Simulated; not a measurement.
# CdBr₂: consecutive steps of a trajectory

Theory: DFT PBE+D3(BJ), scalar-relativistic, plane waves, PAW. Settings: plane waves to 420 eV, k-mesh 2×2×1 (shifted by 0.5, 0.5, 0.0 steps), Fermi–Dirac smearing 0.22 eV. The mesh is coarse. No spin polarisation.

18 atoms, starting at 1.10 times the perfect crystal's volume (space group R-3m, the cell as given, not relaxed at this level); Langevin thermostat at 2600 K (friction 0.005 fs⁻¹), fixed cell; 33 steps of 1.5 fs. The run is short and not equilibrated.

Positions in Å, velocities in 0.01 Å/fs, forces in eV/Å; dE is the potential energy from the first frame shown.

```xyz
18
Lattice="8.1550 0.0000 0.0000 4.0775 4.7083 6.4242 2.0387 -5.8854 6.4242" Properties=species:S:1:pos:R:3:v100:R:3:forces:R:3 pbc="T T T" time_fs=16.50 dE_eV=0.0000 T_K=1726
Cd   -0.0423   -0.0073   -0.0593   -0.2590   -0.0772   -0.2960    0.0328    0.0637    0.2358
Cd    4.1087   -0.1067   -0.0794    0.2123   -0.5132   -0.3112   -0.0626    0.4617    0.2248
Cd    4.1390   -2.3995    6.4304    0.4391   -0.2324   -0.0751   -0.0149   -0.0002    0.2913
Cd    8.2012   -2.2882    6.4572    0.3902    0.1324    0.3147   -0.1637   -0.2272    0.2393
Cd    6.0316    1.3200    6.3951   -0.2521    0.7201   -0.2586    0.4559   -0.4733    0.1584
Cd   10.2003    1.0932    6.4164   -0.0320   -0.3079   -0.0194   -0.1583    0.0923    0.0269
Br    8.0531   -0.1240    4.7782   -0.6972   -0.5141   -0.2349    0.2843    0.5432    0.4995
Br    4.1302    0.0170    4.8503   -0.0193    0.2303    0.2332   -0.3081   -0.0584    0.2699
Br   12.1917   -2.2553   11.1330   -0.2117    0.5073   -0.6519    0.1385   -0.3336    0.5089
Br    6.1332    3.4887    4.7466    0.1015   -0.2888   -0.4669   -0.0764    0.2472    0.2677
Br    1.9797   -3.5456    4.8557   -0.3245   -0.1548    0.4434    0.2046    0.1316    0.2460
Br    6.1321   -3.3844    4.8229   -0.0027    1.1315    0.2065   -0.0929   -0.3972    0.3530
Br    1.9513    1.1258    1.6558   -0.6510   -0.0915    0.1289    0.1607    0.1280   -0.6722
Br    8.2063   -4.7447    8.0774    0.3108   -0.0437    0.3282   -0.1448   -0.0145   -0.5954
Br    6.2248   -1.1826    8.1138    0.6351    0.1417    0.5902   -0.2545    0.0427   -0.5271
Br   10.1488   -1.1252    8.1276   -0.2905    0.2114    0.4738    0.2083    0.0333   -0.5649
Br    8.0602    2.5210    8.1137   -0.5358    0.9966    0.4418    0.2352   -0.4020   -0.6153
Br   12.3084    2.2984    8.0491    0.3581   -0.3649    0.0025   -0.4440    0.1628   -0.3466
18
Lattice="8.1550 0.0000 0.0000 4.0775 4.7083 6.4242 2.0387 -5.8854 6.4242" Properties=species:S:1:pos:R:3:v100:R:3:forces:R:3 pbc="T T T" time_fs=18.00 dE_eV=0.0743 T_K=1713
Cd   -0.0458   -0.0089   -0.0630   -0.2120   -0.1343   -0.1997    0.0344    0.0622    0.2496
Cd    4.1121   -0.1142   -0.0836    0.2446   -0.4748   -0.2454   -0.0693    0.4869    0.2293
Cd    4.1461   -2.4035    6.4298    0.4999   -0.2974   -0.0097   -0.0290    0.0102    0.3228
Cd    8.2070   -2.2863    6.4617    0.3868    0.1214    0.2867   -0.1817   -0.2261    0.2565
Cd    6.0277    1.3313    6.3917   -0.2635    0.7955   -0.2027    0.4872   -0.5137    0.1621
Cd   10.1996    1.0887    6.4159   -0.0540   -0.2852   -0.0478   -0.1630    0.0834    0.0289
Br    8.0432   -0.1323    4.7748   -0.6250   -0.5855   -0.2180    0.3067    0.5743    0.5137
Br    4.1297    0.0207    4.8543   -0.0575    0.2549    0.2953   -0.3230   -0.0676    0.2613
Br   12.1879   -2.2484   11.1228   -0.2896    0.4097   -0.7112    0.1492   -0.3426    0.5227
Br    6.1346    3.4844    4.7396    0.0895   -0.2923   -0.4669   -0.0763    0.2746    0.2657
Br    1.9754   -3.5483    4.8619   -0.2523   -0.2030    0.3825    0.2177    0.1446    0.2241
Br    6.1316   -3.3684    4.8253   -0.0716    1.0051    0.1082   -0.0847   -0.4366    0.3356
Br    1.9412    1.1230    1.6575   -0.6945   -0.2806    0.0948    0.1760    0.1391   -0.6852
Br    8.2110   -4.7454    8.0821    0.3176   -0.0545    0.3008   -0.1597   -0.0222   -0.6127
Br    6.2345   -1.1810    8.1223    0.6566    0.0793    0.5520   -0.2729    0.0392   -0.5448
Br   10.1441   -1.1219    8.1346   -0.3342    0.2285    0.4682    0.2224    0.0444   -0.5777
Br    8.0520    2.5365    8.1202   -0.5575    1.0630    0.4218    0.2465   -0.4306   -0.6199
Br   12.3136    2.2933    8.0489    0.3326   -0.3147   -0.0301   -0.4804    0.1804   -0.3321
18
Lattice="8.1550 0.0000 0.0000 4.0775 4.7083 6.4242 2.0387 -5.8854 6.4242" Properties=species:S:1:pos:R:3:v100:R:3:forces:R:3 pbc="T T T" time_fs=19.50 dE_eV=0.1506 T_K=1686
Cd   -0.0488   -0.0112   -0.0667   -0.1871   -0.1809   -0.2959    0.0319    0.0619    0.2596
Cd    4.1149   -0.1215   -0.0874    0.1247   -0.5025   -0.2587   -0.0726    0.5111    0.2283
Cd    4.1532   -2.4074    6.4299    0.4467   -0.2259    0.0317   -0.0439    0.0198    0.3511
Cd    8.2131   -2.2840    6.4665    0.4195    0.1739    0.3495   -0.1998   -0.2290    0.2716
Cd    6.0240    1.3427    6.3884   -0.2272    0.7252   -0.2340    0.5213   -0.5526    0.1629
Cd   10.1992    1.0845    6.4154   -0.0012   -0.2839   -0.0116   -0.1679    0.0758    0.0303
Br    8.0342   -0.1411    4.7717   -0.5840   -0.5919   -0.1915    0.3268    0.6065    0.5262
Br    4.1289    0.0259    4.8591   -0.0425    0.4357    0.3462   -0.3360   -0.0816    0.2486
Br   12.1841   -2.2426   11.1123   -0.2138    0.3678   -0.6861    0.1581   -0.3491    0.5388
Br    6.1354    3.4804    4.7322    0.0143   -0.2455   -0.5252   -0.0738    0.2998    0.2633
Br    1.9716   -3.5513    4.8677   -0.2597   -0.1975    0.3884    0.2298    0.1583    0.2045
Br    6.1311   -3.3534    4.8276    0.0058    0.9949    0.2074   -0.0763   -0.4728    0.3182
Br    1.9309    1.1186    1.6577   -0.6780   -0.3101   -0.0637    0.1920    0.1537   -0.6922
Br    8.2153   -4.7463    8.0864    0.2650   -0.0705    0.2682   -0.1733   -0.0292   -0.6292
Br    6.2439   -1.1794    8.1311    0.5922    0.1325    0.6152   -0.2905    0.0348   -0.5624
Br   10.1399   -1.1189    8.1412   -0.2314    0.1776    0.4075    0.2366    0.0559   -0.5873
Br    8.0434    2.5524    8.1265   -0.5879    1.0583    0.4305    0.2576   -0.4615   -0.6210
Br   12.3193    2.2886    8.0482    0.4334   -0.3132   -0.0646   -0.5200    0.1980   -0.3112
18
Lattice="8.1550 0.0000 0.0000 4.0775 4.7083 6.4242 2.0387 -5.8854 6.4242" Properties=species:S:1:pos:R:3:v100:R:3:forces:R:3 pbc="T T T" time_fs=21.00 dE_eV=0.2283 T_K=1622
Cd   -0.0518   -0.0139   -0.0718   -0.2177   -0.1710   -0.3756    0.0288    0.0626    0.2732
Cd    4.1167   -0.1286   -0.0912    0.1133   -0.4457   -0.2514   -0.0718    0.5336    0.2260
Cd    4.1602   -2.4108    6.4306    0.4850   -0.2227    0.0628   -0.0606    0.0275    0.3786
Cd    8.2188   -2.2814    6.4713    0.3417    0.1800    0.2985   -0.2161   -0.2357    0.2866
Cd    6.0200    1.3540    6.3850   -0.3047    0.7772   -0.2146    0.5576   -0.5888    0.1641
Cd   10.1994    1.0796    6.4151    0.0304   -0.3712   -0.0287   -0.1737    0.0725    0.0326
Br    8.0251   -0.1498    4.7694   -0.6269   -0.5681   -0.1154    0.3461    0.6390    0.5355
Br    4.1278    0.0331    4.8639   -0.1122    0.5226    0.2942   -0.3475   -0.1009    0.2321
Br   12.1812   -2.2374   11.1021   -0.1743    0.3184   -0.6728    0.1625   -0.3538    0.5545
Br    6.1360    3.4766    4.7246    0.0608   -0.2564   -0.4929   -0.0697    0.3247    0.2586
Br    1.9678   -3.5543    4.8733   -0.2431   -0.1988    0.3641    0.2416    0.1739    0.1853
Br    6.1308   -3.3388    4.8309   -0.0440    0.9536    0.2324   -0.0685   -0.5078    0.2963
Br    1.9209    1.1141    1.6577   -0.6495   -0.2898    0.0580    0.2056    0.1686   -0.6988
Br    8.2188   -4.7478    8.0904    0.2013   -0.1280    0.2688   -0.1840   -0.0345   -0.6463
Br    6.2523   -1.1779    8.1391    0.5302    0.0649    0.4470   -0.3062    0.0308   -0.5762
Br   10.1368   -1.1159    8.1471   -0.1807    0.2144    0.3708    0.2487    0.0661   -0.5932
Br    8.0346    2.5684    8.1328   -0.5890    1.0762    0.4071    0.2683   -0.4930   -0.6203
Br   12.3258    2.2847    8.0479    0.4319   -0.2101    0.0212   -0.5612    0.2150   -0.2885
18
Lattice="8.1550 0.0000 0.0000 4.0775 4.7083 6.4242 2.0387 -5.8854 6.4242" Properties=species:S:1:pos:R:3:v100:R:3:forces:R:3 pbc="T T T" time_fs=22.50 dE_eV=0.3069 T_K=1619
Cd   -0.0547   -0.0162   -0.0776   -0.1585   -0.1400   -0.3990    0.0253    0.0629    0.2888
Cd    4.1182   -0.1348   -0.0948    0.0875   -0.3877   -0.2321   -0.0706    0.5525    0.2244
Cd    4.1678   -2.4142    6.4319    0.5262   -0.2366    0.0998   -0.0835    0.0376    0.4091
Cd    8.2237   -2.2797    6.4761    0.3194    0.0508    0.3413   -0.2281   -0.2395    0.3016
Cd    6.0156    1.3659    6.3817   -0.2825    0.8154   -0.2253    0.5941   -0.6231    0.1632
Cd   10.2005    1.0742    6.4145    0.1085   -0.3379   -0.0525   -0.1824    0.0709    0.0359
Br    8.0157   -0.1577    4.7677   -0.6278   -0.4841   -0.1104    0.3643    0.6678    0.5453
Br    4.1255    0.0413    4.8680   -0.1930    0.5812    0.2527   -0.3538   -0.1222    0.2159
Br   12.1782   -2.2332   11.0931   -0.2227    0.2513   -0.5390    0.1672   -0.3560    0.5672
Br    6.1371    3.4732    4.7160    0.0892   -0.1955   -0.6490   -0.0665    0.3492    0.2561
Br    1.9642   -3.5569    4.8787   -0.2328   -0.1524    0.3536    0.2523    0.1894    0.1670
Br    6.1301   -3.3246    4.8354   -0.0433    0.9315    0.3597   -0.0573   -0.5438    0.2666
Br    1.9116    1.1090    1.6576   -0.6003   -0.3816   -0.0591    0.2170    0.1843   -0.7057
Br    8.2223   -4.7498    8.0955    0.2561   -0.1316    0.4061   -0.1926   -0.0383   -0.6666
Br    6.2600   -1.1776    8.1462    0.4984   -0.0234    0.5077   -0.3220    0.0282   -0.5862
Br   10.1339   -1.1127    8.1525   -0.1958    0.2078    0.3544    0.2597    0.0743   -0.5984
Br    8.0260    2.5846    8.1390   -0.5532    1.0751    0.4156    0.2765   -0.5243   -0.6182
Br   12.3317    2.2818    8.0478    0.3598   -0.1809   -0.0234   -0.5997    0.2301   -0.2658
18
Lattice="8.1550 0.0000 0.0000 4.0775 4.7083 6.4242 2.0387 -5.8854 6.4242" Properties=species:S:1:pos:R:3:v100:R:3:forces:R:3 pbc="T T T" time_fs=24.00 dE_eV=0.3867 T_K=1613
Cd   -0.0578   -0.0182   -0.0829   -0.2650   -0.1228   -0.3096    0.0235    0.0619    0.3034
Cd    4.1194   -0.1404   -0.0988    0.0724   -0.3459   -0.3033   -0.0713    0.5679    0.2247
Cd    4.1758   -2.4174    6.4334    0.5523   -0.1903    0.1046   -0.1084    0.0498    0.4421
Cd    8.2289   -2.2794    6.4811    0.3728   -0.0157    0.3207   -0.2418   -0.2356    0.3178
Cd    6.0109    1.3783    6.3785   -0.3445    0.8275   -0.2070    0.6343   -0.6558    0.1568
Cd   10.2025    1.0696    6.4140    0.1643   -0.2778   -0.0213   -0.1945    0.0676    0.0398
Br    8.0061   -0.1645    4.7666   -0.6448   -0.4278   -0.0436    0.3815    0.6904    0.5588
Br    4.1227    0.0499    4.8712   -0.1724    0.5648    0.1811   -0.3565   -0.1441    0.2008
Br   12.1755   -2.2293   11.0855   -0.1486    0.2653   -0.4723    0.1739   -0.3580    0.5755
Br    6.1396    3.4700    4.7062    0.2500   -0.2239   -0.6583   -0.0660    0.3714    0.2580
Br    1.9612   -3.5592    4.8846   -0.1699   -0.1537    0.4353    0.2626    0.2043    0.1463
Br    6.1300   -3.3119    4.8407    0.0281    0.7660    0.3552   -0.0438   -0.5779    0.2331
Br    1.9029    1.1030    1.6565   -0.5627   -0.4263   -0.0954    0.2277    0.2013   -0.7094
Br    8.2262   -4.7522    8.1018    0.2628   -0.1926    0.4343   -0.2007   -0.0402   -0.6882
Br    6.2665   -1.1784    8.1547    0.3693   -0.0840    0.6192   -0.3351    0.0243   -0.6007
Br   10.1312   -1.1096    8.1577   -0.1661    0.2149    0.3387    0.2700    0.0825   -0.6035
Br    8.0180    2.6012    8.1456   -0.5232    1.1451    0.4608    0.2826   -0.5554   -0.6163
Br   12.3376    2.2789    8.0475    0.4191   -0.2033   -0.0202   -0.6380    0.2453   -0.2388
18
Lattice="8.1550 0.0000 0.0000 4.0775 4.7083 6.4242 2.0387 -5.8854 6.4242" Properties=species:S:1:pos:R:3:v100:R:3:forces:R:3 pbc="T T T" time_fs=25.50 dE_eV=0.4664 T_K=1512
Cd   -0.0623   -0.0200   -0.0876   -0.3363   -0.1235   -0.3247    0.0259    0.0589    0.3175
Cd    4.1200   -0.1452   -0.1029    0.0141   -0.3035   -0.2328   -0.0729    0.5819    0.2234
Cd    4.1835   -2.4200    6.4353    0.4661   -0.1565    0.1473   -0.1300    0.0611    0.4732
Cd    8.2347   -2.2796    6.4857    0.3925   -0.0099    0.2914   -0.2602   -0.2311    0.3358
Cd    6.0065    1.3901    6.3762   -0.2516    0.7452   -0.0994    0.6762   -0.6845    0.1438
Cd   10.2049    1.0653    6.4136    0.1513   -0.2992   -0.0257   -0.2065    0.0650    0.0433
Br    7.9968   -0.1716    4.7662   -0.5966   -0.5104   -0.0019    0.3970    0.7137    0.5704
Br    4.1200    0.0586    4.8739   -0.1920    0.5892    0.1687   -0.3568   -0.1658    0.1872
Br   12.1733   -2.2254   11.0787   -0.1331    0.2499   -0.4273    0.1788   -0.3610    0.5814
Br    6.1428    3.4675    4.6964    0.1677   -0.1154   -0.6409   -0.0664    0.3879    0.2632
Br    1.9588   -3.5615    4.8912   -0.1535   -0.1454    0.4454    0.2731    0.2197    0.1219
Br    6.1307   -3.3007    4.8464    0.0622    0.7288    0.3996   -0.0315   -0.6085    0.2007
Br    1.8954    1.0970    1.6538   -0.4287   -0.3717   -0.2643    0.2357    0.2182   -0.7089
Br    8.2301   -4.7557    8.1081    0.2613   -0.2692    0.4051   -0.2075   -0.0390   -0.7069
Br    6.2718   -1.1799    8.1641    0.3296   -0.1081    0.6425   -0.3453    0.0192   -0.6189
Br   10.1278   -1.1064    8.1623   -0.2862    0.2103    0.2790    0.2810    0.0907   -0.6052
Br    8.0104    2.6187    8.1528   -0.4836    1.1837    0.5006    0.2875   -0.5880   -0.6141
Br   12.3437    2.2755    8.0472    0.3904   -0.2415   -0.0194   -0.6779    0.2617   -0.2077
```

**Question.** What is the next frame? The thermostat's random kicks make it one of many possible.

**Answer.**
```xyz
18
Lattice="8.1550 0.0000 0.0000 4.0775 4.7083 6.4242 2.0387 -5.8854 6.4242" Properties=species:S:1:pos:R:3:v100:R:3:forces:R:3 pbc="T T T" time_fs=27.00 dE_eV=0.5435 T_K=1400
Cd   -0.0678   -0.0217   -0.0919   -0.3890   -0.0984   -0.2426    0.0294    0.0539    0.3296
Cd    4.1200   -0.1495   -0.1055   -0.0141   -0.2700   -0.1180   -0.0723    0.5980    0.2134
Cd    4.1906   -2.4219    6.4376    0.4781   -0.0886    0.1596   -0.1483    0.0707    0.5010
Cd    8.2407   -2.2798    6.4896    0.4180   -0.0124    0.2347   -0.2811   -0.2287    0.3562
Cd    6.0026    1.4012    6.3748   -0.2590    0.7335   -0.0856    0.7144   -0.7082    0.1222
Cd   10.2062    1.0607    6.4132    0.0305   -0.3137   -0.0339   -0.2169    0.0642    0.0462
Br    7.9883   -0.1795    4.7662   -0.5315   -0.5456   -0.0077    0.4090    0.7418    0.5776
Br    4.1162    0.0661    4.8765   -0.3190    0.4102    0.1754   -0.3511   -0.1843    0.1753
Br   12.1712   -2.2222   11.0722   -0.1590    0.1849   -0.4385    0.1808   -0.3627    0.5889
Br    6.1453    3.4666    4.6870    0.1671   -0.0061   -0.6151   -0.0666    0.3947    0.2742
Br    1.9560   -3.5632    4.8982   -0.2188   -0.0874    0.4872    0.2860    0.2331    0.0954
Br    6.1322   -3.2904    4.8524    0.1360    0.6401    0.4036   -0.0228   -0.6373    0.1694
Br    1.8895    1.0914    1.6501   -0.3604   -0.3755   -0.2338    0.2407    0.2347   -0.7054
Br    8.2339   -4.7597    8.1142    0.2473   -0.2625    0.4097   -0.2125   -0.0369   -0.7220
Br    6.2770   -1.1814    8.1734    0.3633   -0.0976    0.5978   -0.3561    0.0148   -0.6368
Br   10.1231   -1.1027    8.1670   -0.3452    0.2771    0.3404    0.2937    0.0981   -0.6038
Br    8.0038    2.6363    8.1594   -0.3990    1.1676    0.3835    0.2900   -0.6249   -0.6060
Br   12.3491    2.2714    8.0468    0.3393   -0.3149   -0.0349   -0.7163    0.2789   -0.1754
```

Wall-clock times with 18 atoms in the input: PBE+D3(BJ) single point, 3.6 s; PBE+D3(BJ) dynamics run, 88 s. They ran on 4 threads (processor not recorded). Launch command: `dft run input.yaml --threads 4 --pin off --max-ram 5120MiB --backend cpu --events-out ev --progress --plain --runs-dir out`. This isn't a like-for-like benchmark. The program was a development build.
